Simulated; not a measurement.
**MnRh: a fit and a missing row**

MnRh, Pm-3m, a = 2.988 Å. The structure is a COD entry; whether it is the stable form wasn't checked. The program: PBEsol, PAW, 420 eV, Γ-centred 14×14×14 mesh on 2 atoms, Gaussian smearing 0.10 eV; collinear spin, largest moment 3.4 μB. Symmetry fixes shape and atoms, so the cell is only scaled; pressure is positive in compression.

| V (Å³/atom) | P (GPa) |
| --- | --- |
| 12.534 | 14.88 |
| 12.934 | 6.71 |
| 13.334 | -0.02 |
| 13.734 | ? |
| 14.134 | -10.55 |

**Question.** Take V0 = 13.334 Å³/atom, count pressures from its P0 = -0.02 GPa, fit the third-order Birch–Murnaghan form to the other rows, and predict the missing pressure.

**Answer.** With the Eulerian strain f = ½[(V0/V)^(2/3) − 1] and y = (P − P0)/[3f(1 + 2f)^(5/2)], the form is the line y = B0 + 1.5 B0 (B0′ − 4) f. Rows (f, y): 0.02106, 212.7; 0.01026, 207.8; -0.01905, 203.0. Means f = 0.004090, y = 207.83; Σ(Δf)² = 0.0008615, ΣΔfΔy = 0.1942; the slope is their ratio. y = 206.9 + 225.4 f GPa, so B0 = 206.9 GPa and B0′ = 4 + 2 × (225.4)/(3 × 206.9) = 4.73. At V = 13.734, f = -0.00976, y = 204.70 and P = -5.73 GPa. The run gave -5.69 GPa, so the fit is 0.04 GPa too low, within the rms miss on the fitted rows (0.05 GPa).

Only parallel moments were tried here. The moments are parallel here; the real alloy orders antiferromagnetically, with another cell and stiffness.

Wall time of the runs with 2 atoms in the input, where recorded: PBEsol single point (4 runs), 11 to 13 s each; PBEsol cell relaxation, 27 s. They ran on one thread of Arm Neoverse V2. Launch command: `dft run input.yaml --threads 1 --pin off --max-ram 2560MiB --backend cpu --events-out ev --progress --plain --runs-dir out`. Each time covers all that its run computed. The hosts were shared, so the times are rough. The program was a development build.
